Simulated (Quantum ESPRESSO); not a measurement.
# PbI2: equation of state with PBEsol

The system is PbI2.

```
Pb I
1.0
     4.55500    0.00000    0.00000
    -2.27750    3.94475    0.00000
     0.00000    0.00000    6.97700
Pb I
1 2
Direct
  0.00000 0.00000 0.00000
  0.66667 0.33333 0.73500
  0.33333 0.66667 0.26500
```

| Quantity | Value |
| --- | --- |
| Program | Quantum ESPRESSO 7.5 |
| Task | equation of state |
| Functional | PBEsol |
| Potentials or basis | GBRV 1.5 PBEsol |
| Cutoff | 612 eV |
| Density cutoff | 4898 eV |
| k mesh | 7 × 7 × 4 |
| Occupations | fermi-dirac, width 0.05 eV |
| Spin | no spin polarisation |
| Mixing beta | 0.5 |
| Most SCF iterations | 120 |
| SCF threshold | 6e-10 Ry |

```
Equilibrium volume                        : 41.81 Å³/atom
Bulk modulus at fixed shape and positions : 27 GPa
Pressure derivative of the bulk modulus   : 4.7
```

Energy against volume, from the lowest point:
| volume (Å³/atom) | energy (meV/atom) |
| --- | --- |
| 39.281 | 14.67 |
| 40.117 | 6.32 |
| 40.953 | 1.56 |
| 41.788 | 0.00 |
| 42.624 | 1.30 |
| 43.460 | 5.16 |
| 44.296 | 11.30 |

All runs of the series together: 4.6 min on 2 threads of AMD EPYC 7R43 64-Core Processor (Zen 3) (shared host).

Caveat: the cell was scaled at fixed shape and fractional positions, which overstates the stiffness of a crystal with free parameters, most of all of layers and chains; this functional lacks dispersion, which binds the layers, so the pressure and a relaxed spacing across them are unreliable. The run has no spin-orbit coupling, so splittings on I, Pb are missing.
